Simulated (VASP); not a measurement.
Write the native input for VASP 6.6.1 that does the following.

| Property | Result |
| --- | --- |
| Task | relaxation of cell and atoms |
| Functional | vdW-DF |
| Potentials or basis | VASP PAW PBE potentials, release 64 (Hf_pv, Si) |
| Cutoff | 600 eV |
| k mesh | 8 × 8 × 7 |
| Occupations | fermi-dirac, width 0.05 eV |
| Spin | no spin polarisation |
| Further INCAR settings | ALGO = Normal; EDIFF = 1e-06; IBRION = 2; EDIFFG = -0.02; NSW = 60; ISIF = 3 |

The structure of HfSi2 lies in POSCAR:

```
HfSi2
1.0
    1.8360000000     -7.2850000000      0.0000000000
    1.8360000000      7.2850000000      0.0000000000
    0.0000000000      0.0000000000      3.6410000000
Hf Si
2 4
Direct
    0.1060000000      0.8940000000      0.2500000000
    0.8940000000      0.1060000000      0.7500000000
    0.7500000000      0.2500000000      0.2500000000
    0.2500000000      0.7500000000      0.7500000000
    0.4410000000      0.5590000000      0.2500000000
    0.5590000000      0.4410000000      0.7500000000
```

The input as run:

INCAR

```
PREC     = Accurate       # precision mode
ENCUT    = 600            # plane-wave cutoff, eV
EDIFF    = 1E-6           # SCF threshold, eV
ISMEAR   = -1             # smearing method
SIGMA    = 0.05           # smearing width, eV
LREAL    = False          # projectors in reciprocal space
LASPH    = True           # aspherical terms in the spheres
NELM     = 100            # most SCF steps
ALGO     = Normal         # electronic algorithm
ISIF     = 3              # what is computed and relaxed
LWAVE    = False          # write WAVECAR
LCHARG   = False          # write CHGCAR
GGA      = RE             # functional
LUSE_VDW = True         
AGGAC    = 0.0          
IBRION   = 2              # ionic algorithm
NSW      = 60             # ionic steps
EDIFFG   = -0.02          # ionic threshold
```

KPOINTS

```
regular mesh
0
Gamma
  8 8 7
```

Potentials or basis: VASP PAW PBE potentials, release 64 (Hf_pv, Si).

Launch:

```console
$ cat potpaw_PBE.64/Hf_pv/POTCAR potpaw_PBE.64/Si/POTCAR > POTCAR
$ mpirun -np 1 vasp_std > vasp.out
```

Results of the run:

The relaxed volume is 17.09 Å³/atom. The relaxed cell is a = 7.705 Å, b = 7.705 Å, c = 3.688 Å, α = 90.00°, β = 90.00°, γ = 152.07° and the space group after relaxing (to 0.05 Å) is Cmcm (No. 63). The energy gained by relaxing is 27.3 meV/atom and the ionic steps are 8. The pressure after relaxing is 0.1 GPa, the largest force after relaxing is 0.015 eV/Å and the band gap on the k mesh is none (metal or under the smearing width).

Caveat: the PAW data sets were made with another functional, which shifts forces and pressure a little.

It took 27 min on 1 thread of Intel(R) Xeon(R) Platinum 8488C (Sapphire Rapids), with other jobs on the host, peak memory 0.97 GiB.
